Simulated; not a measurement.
LuHg:

```
Hg Lu
1.0
     3.60700    0.00000    0.00000
     0.00000    3.60700    0.00000
     0.00000    0.00000    3.60700
Hg Lu
1 1
Direct
  0.00000 0.00000 0.00000
  0.50000 0.50000 0.50000
```

```yaml
Program: an electronic-structure code
Task: relaxation of cell and atoms
Functional: PBEsol
Dispersion: D3(BJ)
Potentials_or_basis: built-in PAW
Cutoff: "420 eV (not typed: the program's choice for these potentials)"
k_mesh: 7 × 7 × 7
Occupations: fermi-dirac, width 0.05 eV
Spin: no spin polarisation
```

At the start: volume 23.46 Å³/atom.

Where does the relaxation end?

It ends after 5 steps and the volume is 22.16 Å³/atom (-5.5 %); space group Pm-3m (No. 221, to 0.05 Å).

Step by step:
```csv
step,energy change (eV),largest force (eV/Å),volume (Å³)
1,0.0000,0.0000,46.93
2,-0.0122,0.0000,42.30
3,-0.0393,0.0000,44.53
4,-0.0396,0.0000,44.33
5,-0.0388,0.0000,44.33
```

Final structure:
```xyz
2
Lattice="3.5391 0.0000 0.0000 0.0000 3.5391 0.0000 0.0000 0.0000 3.5391" Properties=species:S:1:pos:R:3 pbc="T T T"
Hg    0.0000    0.0000    0.0000
Lu    1.7696    1.7696    1.7696
```

Caveat: the plane-wave basis is chosen anew once the cell has moved, so the energies of steps on either side of that aren't comparable; pairwise dispersion overbinds metals, which lowers pressure and volume; the PAW data sets come from PBE, with cores solved anew for the run's functional, which leaves a small shift of forces and pressure.

Timing: the PBEsol+D3(BJ) cell relaxation behind this (2 atoms in its input) took 5.1 s (wall time) on 2 threads of Arm Neoverse V2, with a peak memory of 0.33 GiB. Launch command: `dft run input.yaml --threads 2 --pin off --max-ram 5632MiB --backend cpu --events-out ev --progress --plain --runs-dir out`. The host was shared, and the program was a development build.
